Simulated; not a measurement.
BiTeBr: band structure with LDA

**Measured values to compare with.**

“Strongly spin-orbit coupled two-dimensional electron gas emerging near the surface of polar semiconductors”, 2012, arxiv:1212.1552 quotes, for a bulk crystal of BiTeBr: band gap 0.6 eV (optical).

The system is BiTeBr.

```
Bi Te Br
1.0
     4.30963    0.00000    0.00000
    -2.15481    3.73224    0.00000
     0.00000    0.00000    6.80777
Bi Te Br
1 1 1
Cartesian
  0.0000 0.0000 0.0419
  0.0000 2.4882 1.7764
  2.1548 1.2441 4.9896
```

The cell is a database's computed one.

```
Program                             : unnamed code
Task                                : band structure
Functional                          : LDA
Potentials or basis                 : built-in PAW
Cutoff                              : 420 eV (not typed: the program's choice for these potentials)
k mesh                              : 7 × 7 × 4
Occupations                         : fermi-dirac, width 0.05 eV
Spin                                : no spin polarisation
Path                                : [["G", "M", "K", "G", "A", "L", "H", "A"], ["L", "M"], ["K", "H"]]
Points for each segment of the path : 14
```

* Pressure: -2.3 GPa
* Largest force: 0.181 eV/Å
* Band gap on the k mesh: 1.15 eV, direct
* Band gap along the path: 1.11 eV, indirect (least direct gap 1.15 eV)

Forces in eV/Å, atoms in the order of the input:
```
Bi   0.000  0.000  0.003
Te   0.000  0.000 -0.181
Br   0.000  0.000  0.178
```

Stress tensor (GPa, compression positive):
```
-2.23  0.00  0.00
 0.00 -2.23  0.00
 0.00  0.00 -2.31
```

Levels at the corners of the path, in eV from the valence-band top:
```tsv
point	band 15	band 16	band 17	band 18	band 19	band 20	band 21	band 22	band 23	band 24
Γ	-1.74	-1.74	-0.76	-0.55	-0.55	1.53	2.38	2.38	6.12	7.15
M	-3.04	-2.69	-1.94	-0.91	-0.60	1.90	3.00	3.94	4.77	8.13
K	-3.14	-3.12	-2.03	-1.65	-1.06	3.25	3.90	3.92	6.41	7.07
Γ	-1.74	-1.74	-0.76	-0.55	-0.55	1.53	2.38	2.38	6.12	7.15
A	-1.76	-1.76	-0.46	-0.46	-0.04	1.11	2.20	2.20	6.15	7.38
L	-2.55	-2.55	-1.51	-1.22	-1.06	2.53	2.84	3.42	5.50	7.35
H	-3.54	-3.41	-1.19	-0.80	-0.47	2.20	3.05	3.46	7.03	7.50
A	-1.76	-1.76	-0.46	-0.46	-0.04	1.11	2.20	2.20	6.15	7.38
L	-2.55	-2.55	-1.51	-1.22	-1.06	2.53	2.84	3.42	5.50	7.35
M	-3.04	-2.69	-1.94	-0.91	-0.60	1.90	3.00	3.94	4.77	8.13
K	-3.14	-3.12	-2.03	-1.65	-1.06	3.25	3.90	3.92	6.41	7.07
H	-3.54	-3.41	-1.19	-0.80	-0.47	2.20	3.05	3.46	7.03	7.50
```

Wall time 24 s on 2 threads of Arm Neoverse V1, on a shared host, peak memory 0.47 GiB.

Against the measured gap of BiTeBr, 0.6 eV (optical; quoted in “Strongly spin-orbit coupled two-dimensional electron gas emerging near the surface of polar semiconductors”, 2012, arxiv:1212.1552), the calculated 1.11 eV is off by +0.51 eV. Spin-orbit coupling on Bi, Br, Te is left out. The value is that of LDA, without temperature or zero-point motion. The cell is a database's relaxed one, not the measured one, which moves gaps too.

Caveat: spin-orbit coupling is left out, which as a rule narrows the gap of such compounds by several tenths of an eV; the PAW data sets come from PBE, with cores solved anew for the run's functional, which leaves a small shift of forces and pressure.
